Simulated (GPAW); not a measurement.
A calculation with GPAW 26.7.0 of CaSi2 (ASE script, structure typed inline):

Contents of run.py:

```python
from ase import Atoms
from ase.dft.bandgap import bandgap
from ase.io import write
from ase.units import Bohr, GPa
from gpaw import GPAW, PW
from gpaw.elf import elf_from_dft_calculation

atoms = Atoms(['Ca', 'Si', 'Si'],
              cell=[[3.85, 0.0, 0.0],
                    [-1.925, 3.3341978046, 0.0],
                    [0.0, 0.0, 5.2]],
              scaled_positions=[[0.0, 0.0, 0.0],
                                [0.6666666667, 0.3333333333, 0.6],
                                [0.3333333333, 0.6666666667, 0.4]],
              pbc=True)

calc = GPAW(mode=PW(600),
            xc='PBE',
            kpts={'size': (8, 8, 5), 'gamma': True},
            occupations={'name': 'fermi-dirac', 'width': 0.05},
            nbands=19,
            convergence={'density': 1e-05, 'energy': 1e-05},
            maxiter=150,
            txt='gpaw.txt')
atoms.calc = calc
energy = atoms.get_potential_energy()
forces = atoms.get_forces()
stress = atoms.get_stress()
calc.write('gs.gpw')
write('result.traj', atoms)
print(f'Energy: {energy:.6f} eV')
print('Forces (eV/A):')
print(forces.round(4))
print('Stress (GPa):', (stress / GPa).round(3))
print('Fermi level:', round(calc.get_fermi_level(), 4), 'eV')
print(f'Gap: {bandgap(calc)[0]:.4f} eV, direct: {bandgap(calc, direct=True)[0]:.4f} eV')

# fields on the real-space grid
write('density.cube', atoms, data=calc.get_pseudo_density() * Bohr**3)
write('potential.cube', atoms, data=calc.get_electrostatic_potential())
write('elf.cube', atoms, data=elf_from_dft_calculation(calc).data)
```

Potentials or basis: GPAW PAW data sets (gpaw-data 1.2.1), pw.

Launch:

```bash
$ OMP_NUM_THREADS=1 python run.py
```

Measurements of this composition are mostly on another form, of space group No. 166.

Write the same calculation in another form: cli, structure from a P1 CIF.

As run:

Contents of CaSi2.cif:

```cif
data_CaSi2
_cell_length_a 3.85000000
_cell_length_b 3.85000000
_cell_length_c 5.20000000
_cell_angle_alpha 90.00000000
_cell_angle_beta 90.00000000
_cell_angle_gamma 120.00000000
_space_group_name_H-M_alt 'P1'
_space_group_name_Hall 'P 1'
_space_group_IT_number 1
loop_
_space_group_symop_operation_xyz
'x,y,z'
loop_
_atom_site_label
_atom_site_type_symbol
_atom_site_symmetry_multiplicity
_atom_site_Wyckoff_symbol
_atom_site_fract_x
_atom_site_fract_y
_atom_site_fract_z
_atom_site_occupancy
Ca1 Ca 1 a 0.0000000000 0.0000000000 0.0000000000 1
Si1 Si 1 a 0.6666666667 0.3333333333 0.6000000000 1
Si2 Si 1 a 0.3333333333 0.6666666667 0.4000000000 1
```

Potentials or basis: GPAW PAW data sets (gpaw-data 1.2.1), pw.

Command:

```console
$ OMP_NUM_THREADS=1 gpaw run CaSi2.cif -p 'mode=PW(600),xc=PBE,kpts={size:(8,8,5),gamma:True},occupations={name:fermi-dirac,width:0.05},nbands=19,convergence={density:1e-05,energy:1e-05},maxiter=150,txt=gpaw.txt' --properties efs -w gs.gpw
```

Both were run:

|  | ASE script, structure typed inline | cli, structure from a P1 CIF |
| --- | --- | --- |
| Pressure | -1.0 GPa | -1.0 GPa |
| Largest force | 0.851 eV/Å | 0.851 eV/Å |
| Band gap on the k mesh | none (metal or under the smearing width) | none (metal or under the smearing width) |

Keys that steer only the numerical path or the files written may differ.

Of two timed runs behind this (PBE single point; inputs of 3 atoms), the shorter took 25 s of wall time and the longer 26 s, on one thread of Arm Neoverse V2. The hosts were shared with other jobs.
